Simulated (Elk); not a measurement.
# LuSb (Fm-3m) in Elk: equation of state, part 2 of 2

Elk 11.2.3 (patched build).

### Step 8. Equation of state, PBE

No new run: the results of the series are fitted here.

Results:

| Item | Value |
| --- | --- |
| Equilibrium volume | 28.29 Å³/atom |
| Bulk modulus | 62 GPa |
| Pressure derivative of the bulk modulus | 3.9 |

Energy against volume, from the lowest point:
```
volume (Å³/atom)  energy (meV/atom)
          26.391              27.58
          26.953              13.11
          27.514               4.05
          28.076               0.00
          28.637               0.50
          29.199               5.03
          29.760              13.28
```

The command was `OMP_NUM_THREADS=4 elk`.
